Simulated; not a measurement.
# Na3ClO: normal modes, part 2 of 3

The task, for Na3ClO: relax the cell and compute the harmonic modes.

DFT PBEsol, scalar-relativistic, plane waves, PAW.

**4. Changing settings: xc revpbe, occupations.method tetrahedron, width left out**

input.yaml

```yaml
crystal:
  lattice:
    - [4.496, 0.0, 0.0]
    - [0.0, 4.496, 0.0]
    - [0.0, 0.0, 4.496]
  atoms:
    - { symbol: Na, position: [0.5, 0.0, 0.0] }
    - { symbol: Na, position: [0.0, 0.5, 0.0] }
    - { symbol: Na, position: [0.0, 0.0, 0.5] }
    - { symbol: Cl, position: [0.5, 0.5, 0.5] }
    - { symbol: O, position: [0.0, 0.0, 0.0] }
basis:
  ecutwfc: 420
kpoints:
  mp_grid: { grid: [6, 6, 6] }
hamiltonian:
  xc: revpbe
scf:
  occupations: { method: tetrahedron }
output:
  forces: true
  eigenvalues: true
  stress: true
relax:
  adjacent_minimum: "off"
  f_tol: 0.005
  max_steps: 80
  cell: { stress_tol: 0.05 }
```

On the command line:

```console
> dft run input.yaml --threads 2 --pin off --max-ram 5120MiB --backend cpu --events-out ev --progress --plain --runs-dir out
```

The log of the run:

```text
Warning: relax: with tetrahedron occupations the Hellmann–Feynman forces and the energy need not agree along the walk (scf.occupations.method in the input reference, under Limitations); prefer a smearing scheme for the relaxation and re-run the relaxed geometry with tetrahedron occupations for the final energies/DOS
Warning: output.forces, output.stress, relax.cell or npt_langevin: where a Kohn–Sham band that disperses or a degenerate level is filled in part under the method tetrahedron, the forces or the stress that this run publishes need not agree with its energy (scf.occupations.method in the input reference, under Limitations); prefer a smearing scheme for the forces or the stress
Warning: RAYON_NUM_THREADS=2 ignored (pool sized by the plan → 2); use --threads N
Engine: dft, x86_64-unknown-linux-gnu
Pseudopotentials: kind: paw
Pseudopotential: Na, paw, valence charge 9, recommended cutoff 420 eV (normal), Na.paw
Pseudopotential: Cl, paw, valence charge 7, recommended cutoff 420 eV (normal), Cl.paw
Pseudopotential: O, paw, valence charge 6, recommended cutoff 420 eV (normal), O.paw
Functional definition: revPBE
  parameter kappa = 1.245
  parameter beta = 0.06672455060314922
  exchange = pbe_x(kappa = kappa, mu = beta*pi^2/3)
  correlation = pbe_c(beta = beta)
Crystal: 5 atoms, lattice volume = 90.882 Å³
Basis set: ecut = 420 eV, 1791 PW (Γ), exchange–correlation on 64×64×64 points (8 copies of the dense FFT grid, shifted against one another)
Bands: 25, of which v1, the nominal top of the filled ones, is band 20 counted from 1 (19 counted from 0)
Symmetry: 48 space group operations
Space group: Pm-3m (ITA 221), of the structure as read, at distance tolerance 4.5e-5 Å
k-points: 20 of 216
Non-local potential: Na, projectors of the file, l = 0: 3, l = 1: 2, l = 2: 1
Non-local potential: Cl, projectors of the file, l = 0: 2, l = 1: 2, l = 2: 2
Non-local potential: O, projectors of the file, l = 0: 2, l = 1: 2, l = 2: 1
PAW form: soft (Blöchl's): semilocal exchange-correlation on the pseudo side does not see the compensation charge
PAW frozen core: Na, regenerated for the run's functional, and the local potential with it (the file was generated under x = pbe(κ = 0.804, μ = 0.2195149727645171), c = pbe(β = 0.06672455060314922))
PAW frozen core: Cl, regenerated for the run's functional, and the local potential with it (the file was generated under x = pbe(κ = 0.804, μ = 0.2195149727645171), c = pbe(β = 0.06672455060314922))
PAW frozen core: O, regenerated for the run's functional, and the local potential with it (the file was generated under x = pbe(κ = 0.804, μ = 0.2195149727645171), c = pbe(β = 0.06672455060314922))
PAW one-centre angular grid: Na, 110 points (default); XC on 64 Gauss nodes
PAW one-centre angular grid: Cl, 110 points (default); XC on 64 Gauss nodes
PAW one-centre angular grid: O, 110 points (default); XC on 64 Gauss nodes
Initial density: superposition of atomic densities (neutral atoms: chi_scale 0, normalization atom), corrected by the library's trained network
Initial wavefunctions: pseudopotential atomic-orbital guess
Functional: x = revpbe(κ = 1.245, μ = 0.2195149727645171), c = pbe(β = 0.06672455060314922)
SCF iter   1: F=—  HF=-6120.718372 eV  |F-HF|=—  |Δ(HF+E_count)|=         —  Δρ=5.71e-3  dr2=4.07e-2  ethr=1.77e-3  ⟨swp⟩=6.2  Hψ=2105  notcnv=0
preconditioner: auto → Resta (q_TF=auto, 2.380 Å⁻¹)  ε∞=2.2  [insulator: Δε(μ)=2.437 eV  Ē_g=20.741 eV  n_scr=18 (ndim 8)  ℏωp=22.7 eV  f_vac=0.071  ε∞_Penn≈2.2]
SCF iter   2: F=—  HF=-6120.710610 eV  |F-HF|=—  |Δ(HF+E_count)|=   7.76e-3  Δρ=4.28e-3  dr2=1.00e-2  ethr=1.02e-4  ⟨swp⟩=2.1  Hψ=883  notcnv=0  defer=20
SCF iter   3: F=—  HF=-6120.709055 eV  |F-HF|=—  |Δ(HF+E_count)|=   1.55e-3  Δρ=1.08e-3  dr2=1.50e-3  ethr=2.50e-5  ⟨swp⟩=2.0  Hψ=696  notcnv=0  defer=20
SCF iter   4: F=—  HF=-6120.709324 eV  |F-HF|=—  |Δ(HF+E_count)|=   2.68e-4  Δρ=3.95e-4  dr2=1.64e-4  ethr=3.76e-6  ⟨swp⟩=2.0  Hψ=668  notcnv=0  defer=20
SCF iter   5: F=—  HF=-6120.709441 eV  |F-HF|=—  |Δ(HF+E_count)|=   1.17e-4  Δρ=9.15e-5  dr2=7.66e-6  ethr=4.09e-7  ⟨swp⟩=2.6  Hψ=743  notcnv=0  defer=20
SCF iter   6: F=—  HF=-6120.707866 eV  |F-HF|=—  |Δ(HF+E_count)|=   1.57e-3  Δρ=2.75e-5  dr2=4.48e-7  ethr=1.91e-8  ⟨swp⟩=3.0  Hψ=1039  notcnv=0  defer=20
SCF iter   7: F=—  HF=-6120.707867 eV  |F-HF|=—  |Δ(HF+E_count)|=   7.30e-7  Δρ=5.63e-6  dr2=1.86e-8  ethr=1.12e-9  ⟨swp⟩=3.6  Hψ=1005  notcnv=0  defer=20
SCF iter   8: F=—  HF=-6120.707867 eV  |F-HF|=—  |Δ(HF+E_count)|=   4.71e-8  Δρ=1.56e-6  dr2=1.81e-9  ethr=4.65e-11  ⟨swp⟩=3.5  Hψ=997  notcnv=0  defer=20
SCF iter   9: F=-6120.707867 eV  HF=-6120.707867 eV  |F-HF|=1.85e-10  |Δ(HF+E_count)|=  5.57e-10  Δρ=2.87e-7  dr2=4.49e-11  ethr=1.00e-12  ⟨swp⟩=3.0  Hψ=2095  notcnv=0
SCF 1 converged in 9 iterations: F = -6120.707867 eV  dr2 = 4.49e-11
relax step   1: F+E_penalty+E_count = -6120.70786708 eV  Δ(F+E_penalty+E_count) = +0.000e0 eV  max|allowed force component| = 9.061e-29 eV/Å  Δτ_max = 0.0000 Å  P = +2.604 GPa  Ω = 90.882 Å³  (9 SCF iters, accepted)
Crystal: 5 atoms, lattice volume = 94.278 Å³
Basis set: ecut = 420 eV, 1839 PW (Γ), exchange–correlation on 64×64×64 points (8 copies of the dense FFT grid, shifted against one another)
Initial density: handed on by an earlier stage of this run
Initial wavefunctions: those handed on with the density
iter 1 solved again at ethr=4.49e-5 eV; its pass at ethr=3.10e-3 eV (dr2=1.80e-2 eV) is discarded
SCF iter   1: F=—  HF=-6120.752359 eV  |F-HF|=—  |Δ(HF+E_count)|=         —  Δρ=3.28e-3  dr2=1.80e-2  ethr=4.49e-5  ⟨swp⟩=1.0  Hψ=2487  notcnv=0
preconditioner: auto → Resta (q_TF=auto, 2.365 Å⁻¹)  ε∞=2.2  [insulator: Δε(μ)=2.096 eV  Ē_g=20.552 eV  n_scr=18 (ndim 8)  ℏωp=22.3 eV  f_vac=0.104  ε∞_Penn≈2.2]
SCF iter   2: F=—  HF=-6120.748088 eV  |F-HF|=—  |Δ(HF+E_count)|=   4.27e-3  Δρ=2.45e-3  dr2=4.74e-3  ethr=4.49e-5  ⟨swp⟩=2.8  Hψ=766  notcnv=0
SCF iter   3: F=—  HF=-6120.747147 eV  |F-HF|=—  |Δ(HF+E_count)|=   9.41e-4  Δρ=6.70e-4  dr2=9.69e-4  ethr=1.18e-5  ⟨swp⟩=2.0  Hψ=766  notcnv=0  defer=3
SCF iter   4: F=—  HF=-6120.746911 eV  |F-HF|=—  |Δ(HF+E_count)|=   2.37e-4  Δρ=2.72e-4  dr2=1.56e-4  ethr=2.42e-6  ⟨swp⟩=2.5  Hψ=634  notcnv=0  defer=5
SCF iter   5: F=—  HF=-6120.746908 eV  |F-HF|=—  |Δ(HF+E_count)|=   2.64e-6  Δρ=6.34e-5  dr2=5.26e-6  ethr=3.91e-7  ⟨swp⟩=3.0  Hψ=843  notcnv=0  defer=16
SCF iter   6: F=—  HF=-6120.745303 eV  |F-HF|=—  |Δ(HF+E_count)|=   1.61e-3  Δρ=3.42e-5  dr2=9.69e-7  ethr=1.31e-8  ⟨swp⟩=3.0  Hψ=1059  notcnv=0  defer=19
SCF iter   7: F=—  HF=-6120.745306 eV  |F-HF|=—  |Δ(HF+E_count)|=   3.13e-6  Δρ=2.78e-6  dr2=6.61e-9  ethr=2.42e-9  ⟨swp⟩=2.0  Hψ=702  notcnv=0  defer=19
SCF iter   8: F=—  HF=-6120.745306 eV  |F-HF|=—  |Δ(HF+E_count)|=   2.82e-8  Δρ=1.07e-6  dr2=7.99e-10  ethr=1.65e-11  ⟨swp⟩=3.0  Hψ=979  notcnv=0  defer=19
SCF iter   9: F=—  HF=-6120.745306 eV  |F-HF|=—  |Δ(HF+E_count)|=  7.32e-10  Δρ=5.08e-7  dr2=1.53e-10  ethr=2.00e-12  ⟨swp⟩=3.0  Hψ=1032  notcnv=0  defer=19
SCF iter  10: F=-6120.745306 eV  HF=-6120.745306 eV  |F-HF|=3.64e-12  |Δ(HF+E_count)|=  3.06e-10  Δρ=7.66e-8  dr2=4.32e-12  ethr=1.00e-12  ⟨swp⟩=4.0  Hψ=1559  notcnv=0
SCF 2 converged in 10 iterations: F = -6120.745306 eV  dr2 = 4.32e-12
relax step   2: F+E_penalty+E_count = -6120.74530576 eV  Δ(F+E_penalty+E_count) = -3.744e-2 eV  max|allowed force component| = 5.959e-30 eV/Å  Δτ_max = 0.0000 Å  P = +1.208 GPa  Ω = 94.278 Å³  energy of the carried Pulay correction = -2.531e-3 eV  (10 SCF iters, accepted)
Crystal: 5 atoms, lattice volume = 97.425 Å³
Basis set: ecut = 420 eV, 1935 PW (Γ), exchange–correlation on 64×64×64 points (8 copies of the dense FFT grid, shifted against one another)
iter 1 solved again at ethr=3.41e-5 eV; its pass at ethr=3.10e-3 eV (dr2=1.36e-2 eV) is discarded
SCF iter   1: F=—  HF=-6120.761469 eV  |F-HF|=—  |Δ(HF+E_count)|=         —  Δρ=2.78e-3  dr2=1.37e-2  ethr=3.41e-5  ⟨swp⟩=1.0  Hψ=2503  notcnv=0
preconditioner: auto → Resta (q_TF=auto, 2.352 Å⁻¹)  ε∞=2.1  [insulator: Δε(μ)=2.025 eV  Ē_g=20.470 eV  n_scr=18 (ndim 8)  ℏωp=21.9 eV  f_vac=0.113  ε∞_Penn≈2.1]
SCF iter   2: F=—  HF=-6120.758176 eV  |F-HF|=—  |Δ(HF+E_count)|=   3.29e-3  Δρ=2.12e-3  dr2=3.75e-3  ethr=3.41e-5  ⟨swp⟩=2.9  Hψ=767  notcnv=0
SCF iter   3: F=—  HF=-6120.757448 eV  |F-HF|=—  |Δ(HF+E_count)|=   7.27e-4  Δρ=6.10e-4  dr2=8.05e-4  ethr=9.38e-6  ⟨swp⟩=2.0  Hψ=732  notcnv=0
SCF iter   4: F=—  HF=-6120.757260 eV  |F-HF|=—  |Δ(HF+E_count)|=   1.88e-4  Δρ=2.45e-4  dr2=1.40e-4  ethr=2.01e-6  ⟨swp⟩=2.6  Hψ=643  notcnv=0
SCF iter   5: F=—  HF=-6120.757251 eV  |F-HF|=—  |Δ(HF+E_count)|=   9.03e-6  Δρ=5.72e-5  dr2=5.04e-6  ethr=3.49e-7  ⟨swp⟩=3.0  Hψ=786  notcnv=0
SCF iter   6: F=—  HF=-6120.755666 eV  |F-HF|=—  |Δ(HF+E_count)|=   1.58e-3  Δρ=3.63e-5  dr2=1.11e-6  ethr=1.26e-8  ⟨swp⟩=3.0  Hψ=1090  notcnv=0
SCF iter   7: F=—  HF=-6120.755672 eV  |F-HF|=—  |Δ(HF+E_count)|=   6.06e-6  Δρ=4.69e-6  dr2=1.72e-8  ethr=2.78e-9  ⟨swp⟩=2.0  Hψ=740  notcnv=0
SCF iter   8: F=—  HF=-6120.755672 eV  |F-HF|=—  |Δ(HF+E_count)|=   3.16e-8  Δρ=2.06e-6  dr2=3.03e-9  ethr=4.31e-11  ⟨swp⟩=3.0  Hψ=1084  notcnv=0
SCF iter   9: F=—  HF=-6120.755672 eV  |F-HF|=—  |Δ(HF+E_count)|=   1.37e-9  Δρ=7.05e-7  dr2=4.11e-10  ethr=7.58e-12  ⟨swp⟩=4.0  Hψ=1054  notcnv=0
SCF iter  10: F=-6120.755672 eV  HF=-6120.755672 eV  |F-HF|=6.37e-12  |Δ(HF+E_count)|=  3.11e-10  Δρ=6.58e-8  dr2=3.47e-12  ethr=1.00e-12  ⟨swp⟩=3.0  Hψ=1859  notcnv=0
SCF 3 converged in 10 iterations: F = -6120.755672 eV  dr2 = 3.47e-12
relax step   3: F+E_penalty+E_count = -6120.75567230 eV  Δ(F+E_penalty+E_count) = -1.037e-2 eV  max|allowed force component| = 3.258e-29 eV/Å  Δτ_max = 0.0000 Å  P = +0.106 GPa  Ω = 97.425 Å³  energy of the carried Pulay correction = -4.795e-3 eV  (10 SCF iters, accepted)
[... 12 lines left out ...]
relax step   4: F+E_penalty+E_count = -6120.75554982 eV  Δ(F+E_penalty+E_count) = +1.225e-4 eV  max|allowed force component| = 4.980e-30 eV/Å  Δτ_max = 0.0000 Å  P = +0.001 GPa  Ω = 97.752 Å³  energy of the carried Pulay correction = -5.026e-3 eV  (8 SCF iters, accepted)
[... 14 lines left out ...]
relax step   5: F+E_penalty+E_count = -6120.76307296 eV  Δ(F+E_penalty+E_count) = -7.523e-3 eV  max|allowed force component| = 4.128e-30 eV/Å  Δτ_max = 0.0000 Å  P = +0.124 GPa  Ω = 97.752 Å³  stress off target by 1.24e-1 GPa  SCF on the basis re-selected at this cell (its energy is not comparable with the rows above)  (10 SCF iters)
[... 13 lines left out ...]
relax step   6: F+E_penalty+E_count = -6120.76295485 eV  Δ(F+E_penalty+E_count) = +1.181e-4 eV  max|allowed force component| = 9.009e-30 eV/Å  Δτ_max = 0.0000 Å  P = +0.009 GPa  Ω = 98.138 Å³  energy of the carried Pulay correction = -2.773e-4 eV  (8 SCF iters, accepted)
iter 1 solved again at ethr=8.11e-8 eV; its pass at ethr=3.10e-3 eV (dr2=3.24e-5 eV) is discarded
SCF iter   1: F=—  HF=-6120.764730 eV  |F-HF|=—  |Δ(HF+E_count)|=         —  Δρ=3.50e-5  dr2=7.63e-7  ethr=8.11e-8  ⟨swp⟩=3.6  Hψ=3574  notcnv=0
preconditioner: auto → Resta (q_TF=auto, 2.349 Å⁻¹)  ε∞=2.1  [insulator: Δε(μ)=2.086 eV  Ē_g=20.497 eV  n_scr=18 (ndim 8)  ℏωp=21.9 eV  f_vac=0.107  ε∞_Penn≈2.1]
SCF iter   2: F=—  HF=-6120.763188 eV  |F-HF|=—  |Δ(HF+E_count)|=   1.54e-3  Δρ=4.41e-5  dr2=1.82e-6  ethr=1.91e-9  ⟨swp⟩=3.0  Hψ=1128  notcnv=0
SCF iter   3: F=—  HF=-6120.763188 eV  |F-HF|=—  |Δ(HF+E_count)|=   2.96e-7  Δρ=1.50e-5  dr2=1.94e-7  ethr=1.91e-9  ⟨swp⟩=2.0  Hψ=728  notcnv=0
SCF iter   4: F=—  HF=-6120.763188 eV  |F-HF|=—  |Δ(HF+E_count)|=   1.39e-8  Δρ=4.10e-6  dr2=1.06e-8  ethr=4.86e-10  ⟨swp⟩=2.0  Hψ=672  notcnv=0
SCF iter   5: F=—  HF=-6120.763188 eV  |F-HF|=—  |Δ(HF+E_count)|=   1.32e-8  Δρ=1.03e-6  dr2=6.26e-10  ethr=2.64e-11  ⟨swp⟩=2.0  Hψ=820  notcnv=0
SCF iter   6: F=—  HF=-6120.763188 eV  |F-HF|=—  |Δ(HF+E_count)|=  5.18e-10  Δρ=8.62e-7  dr2=5.67e-10  ethr=1.56e-12  ⟨swp⟩=3.0  Hψ=948  notcnv=0
SCF iter   7: F=—  HF=-6120.763188 eV  |F-HF|=—  |Δ(HF+E_count)|=  1.96e-10  Δρ=3.19e-7  dr2=7.70e-11  ethr=1.42e-12  ⟨swp⟩=2.0  Hψ=708  notcnv=0
SCF iter   8: F=-6120.763188 eV  HF=-6120.763188 eV  |F-HF|=9.09e-13  |Δ(HF+E_count)|=  3.09e-11  Δρ=9.46e-8  dr2=6.70e-12  ethr=1.00e-12  ⟨swp⟩=3.7  Hψ=1418  notcnv=0
SCF 7 converged in 8 iterations: F = -6120.763188 eV  dr2 = 6.70e-12
relax step   7: F+E_penalty+E_count = -6120.76318805 eV  Δ(F+E_penalty+E_count) = -2.332e-4 eV  max|allowed force component| = 5.920e-30 eV/Å  Δτ_max = 0.0000 Å  P = +0.010 GPa  Ω = 98.138 Å³  stress off target by 1.02e-2 GPa  SCF on the basis re-selected at this cell (its energy is not comparable with the rows above)  (8 SCF iters)
basis re-selected at this cell: Δ(F+E_penalty+E_count) = -2.332e-4 eV, ΔP = +0.002 GPa vs the last step (what re-selecting the basis moved, of the pressure what is left beyond the Pulay correction that the steps carried, after the strain that the cell walked since its last selection, with what the two solves' SCF thresholds leave and, on support functions, any second-order correction that the steps lacked; it is no measure of the basis error at this ecutwfc). This SCF's stress stands 1.02e-2 GPa from its target on what of the cell is left free (relax.cell.stress_tol is 5.00e-2 GPa) and its largest allowed force component is 5.92e-30 eV/Å (relax.f_tol is 5.00e-3 eV/Å): within both
SCF converged after 8 iterations
Stability not checked: this state was not tested for a lower state beside it, because cold or Methfessel-Paxton smearing, or corrected tetrahedra, fill the levels in a way that the test cannot read (fill_not_monotonic; see scf.lower_state_search)
Free energy (F): -6120.763188 eV
Harris-Foulkes:  -6120.763188 eV  (|F-HF|=9.09e-13)
Internal energy: -6120.763188 eV  (E = F + TS)
E sigma→0 (E₀):  -6120.763188 eV
Fermi energy:    2.848972 eV
--- Per-component energies (eV) ---
  E_band       = -669.782781
  E_kinetic    = 699.490523
  E_local      = -4594.251454  (includes V_loc(G=0)·N_el)
  E_nonlocal   = 420.426871
  E_hartree    = 1661.486015
  E_xc         = -301.568789
  E_vxc        = -369.743865  (∫ρ·V_xc dr)
  E_paw        = -1614.357107  (= ΣΔE_a)
  E_vpaw       = -148.679293  (= ΣTr[D̂ρ^β])
  E_aug_tail   = 0.002371  (compensation charges beyond the density's cutoff)
  E_ewald      = -2391.890884
  E_core_change = -0.100733  (= ΣΔE_core)
  E_smearing   = -0.000000  (= −TS)
  E_closure    = -0.000000  (closes the sum)
  Σ components = -6120.763188   (vs F -6120.763188, Δ=0.00e0)
--- Forces (eV/Å), atoms counted from 1 ---
  atom   1  Na     0.00000000     0.00000000    -0.00000000
  atom   2  Na     0.00000000    -0.00000000    -0.00000000
  atom   3  Na     0.00000000     0.00000000     0.00000000
  atom   4  Cl    -0.00000000     0.00000000     0.00000000
  atom   5  O      0.00000000    -0.00000000    -0.00000000
  max |Σ_I F_I| component: 7.21e-30 eV/Å
--- Stress (GPa, compression-positive) ---
        0.010199       0.000000      -0.000000
        0.000000       0.010199      -0.000000
       -0.000000      -0.000000       0.010199
  P = ⅓ Tr σ = 0.0102 GPa (0.102 kbar)
--- Band table (eV; the first three rows and the last of 20) ---
  k-point 0: bands = ["-47.7275", "-47.7154", "-47.7154", "-19.6077", "-19.6077", "-19.6077", "-19.5824", "-19.5824", "-19.5824", "-19.3693", "-19.3693", "-19.3693", "-11.8131", "-11.5423", "0.0069", "0.0069", "0.0069", "2.8490", "2.8490", "2.8490", "4.9356", "8.4706", "8.4706", "12.2981", "12.2981"]
  k-point 1: bands = ["-47.7268", "-47.7161", "-47.7154", "-19.6065", "-19.6055", "-19.6055", "-19.5835", "-19.5835", "-19.5828", "-19.3763", "-19.3704", "-19.3704", "-11.7881", "-11.5399", "-0.1343", "0.0232", "0.0232", "2.6398", "2.8278", "2.8278", "5.3981", "8.6067", "8.6508", "11.7849", "11.7849"]
  k-point 2: bands = ["-47.7249", "-47.7179", "-47.7154", "-19.6038", "-19.5999", "-19.5999", "-19.5866", "-19.5866", "-19.5836", "-19.3906", "-19.3725", "-19.3725", "-11.7345", "-11.5386", "-0.3904", "0.0568", "0.0568", "2.3239", "2.7840", "2.7840", "6.3944", "8.5883", "8.9311", "11.2620", "11.2620"]
  k-point 19: bands = ["-47.7193", "-47.7193", "-47.7193", "-19.6301", "-19.6301", "-19.6301", "-19.5538", "-19.5538", "-19.5538", "-19.5259", "-19.3316", "-19.3316", "-11.6621", "-11.3867", "-0.3048", "-0.3048", "-0.3048", "2.3058", "2.3058", "2.3058", "9.2844", "9.2844", "9.2844", "10.1081", "10.1081"]
--- Relaxed structure (5 steps of the walk, 5 accepted, 2 SCFs on fresh bases) ---
  F+E_penalty+E_count = -6120.76318805 eV   max|allowed force component| = 5.920e-30 eV/Å   (the final SCF, on the basis selected at the relaxed cell)
  cell:  # Å, volume = 98.1382 Å³
    - [4.6126024681026285, 1.7935222607106134e-33, -1.0432120532097526e-33]
    - [2.3071035792138758e-33, 4.6126024681026285, 3.209883240645393e-35]
    - [-5.296307347064899e-34, 3.209883240645393e-35, 4.6126024681026285]
  atoms:
    - { symbol: Na, position: [0.5, -2.227499045997968e-34, 2.855768007659153e-36] }
    - { symbol: Na, position: [5.8114878956561095e-34, 0.5, 3.1413448084594956e-35] }
    - { symbol: Na, position: [4.098027091040383e-34, 1.4849993640003737e-34, 0.5] }
    - { symbol: Cl, position: [0.5, 0.5, 0.5] }
    - { symbol: O, position: [-6.1827377366530425e-34, 3.426921609228853e-35, -2.570191206921169e-35] }
```

Wall time 8.6 s (2 threads of Intel Xeon Platinum 8488C (Sapphire Rapids), shared host); peak memory 0.51 GiB.

| run | ending | energy change | pressure (GPa) | gap (eV) | force (eV/Å) | cycles | time |
| --- | --- | --- | --- | --- | --- | --- | --- |
| step 3 | converged | - | 0.0 | 2.10 | 0.00 | - | 4.1 s |
| variant | converged | not comparable | 0.0 | 2.09 | 0.00 | 63 | 8.6 s |

Total energies don't compare across a change of functional; the final volume goes from 89.69 to 98.14 Å³. The smearing changed too. Cost: 8.6 s against 4.1 s.

(Continued in part 3 of 3.)
